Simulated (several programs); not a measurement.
CsBe2BO3F2 (from a published structure), relaxed with r2SCAN in the unnamed code, was computed with several methods. Space group R32 (No. 155), trigonal; conventional cell a = 4.459 Å, c = 21.345 Å, 13.61 Å³ an atom. Around Cs lie 6 F at 2.97 Å; around Be lie 1 F at 1.53 Å and 3 O at 1.64 Å; around B lie 3 O at 1.37 Å; around O lie 1 B at 1.37 Å and 2 Be at 1.64 Å; around F lie 1 Be at 1.53 Å and 3 Cs at 2.97 Å. Spin-unpolarised calculation; the starting structure is a published one, and the numbers are computed.

```yaml
crystal:
  lattice:
    - [2.22943, 1.28716, 7.11494]
    - [-2.22943, 1.28716, 7.11494]
    - [0.00000, -2.57432, 7.11494]
  atoms:
    - { symbol: Cs, position: [0.00000, 0.00000, 0.00000] }
    - { symbol: Be, position: [0.19252, 0.19252, 0.19252] }
    - { symbol: Be, position: [0.80748, 0.80748, 0.80748] }
    - { symbol: B, position: [0.50000, 0.50000, 0.50000] }
    - { symbol: O, position: [0.19210, 0.50000, 0.80790] }
    - { symbol: O, position: [0.80790, 0.19210, 0.50000] }
    - { symbol: O, position: [0.50000, 0.80790, 0.19210] }
    - { symbol: F, position: [0.26428, 0.26428, 0.26428] }
    - { symbol: F, position: [0.73572, 0.73572, 0.73572] }
```

Gaps and times are for a single point on this cell; volume and bulk modulus come from each method's own relaxation or energy curve at fixed shape, which is too stiff where a cell has free coordinates or axes. Times are rough, from shared hosts (Arm Neoverse N1; NVIDIA H100 80GB HBM3). A double dagger marks a value from a curve with shape and coordinates held. Gaps from k meshes are read at a limited set of points (mesh, symmetry points, PBE's band edges), so each method's own least gap may be somewhat smaller. Minimal bases can be far off for gaps. Times of the plane-wave ladder aren't listed, since it ran on unlike processors and cards. d marks a direct gap, i an indirect one (no mark: not told apart), a dash a value that wasn't computed or didn't pass its checks.

```
                              method              kind  gap (eV)  own volume (Å³/atom)  bulk modulus (GPa)  atoms computed  processor time
light PBE (260 eV and a coarse mesh)  light plane-wave    6.07 i                     –                   –               9           7.2 s
                             PBE+SOC         semilocal    6.12 i                     –                   –               9               –
                                 PBE         semilocal    6.13 i                 14.18                 93‡               9               –
                              r2SCAN         semilocal    6.68 i                 13.61                103‡               9               –
                               HSE06            hybrid    7.83 i                     –                   –               9               –
                                PBE0            hybrid    8.59 i                     –                   –               9               –
                      PBE/SZV (CP2K)       small basis    4.18 i                     –                   –               9               –
                     PBE/DZVP (CP2K)       small basis    6.24 i                14.16‡                 93‡               9               –
```

Task: How far from the measured values lie the methods that can be set against them?

Result:
- Volume, measured 13.58 Å³ an atom: PBE +4.4 %, r2SCAN +0.2 %.
The calculations are for a static lattice; samples hold vibrations, temperature and, in optical gaps, excitons. A measured value is shown where most reports agree with it, and only for the quantities listed. Sources: 13.58 Å³ an atom (293 K; Crystallography Open Database).

Only the rows marked +SOC include spin-orbit coupling.
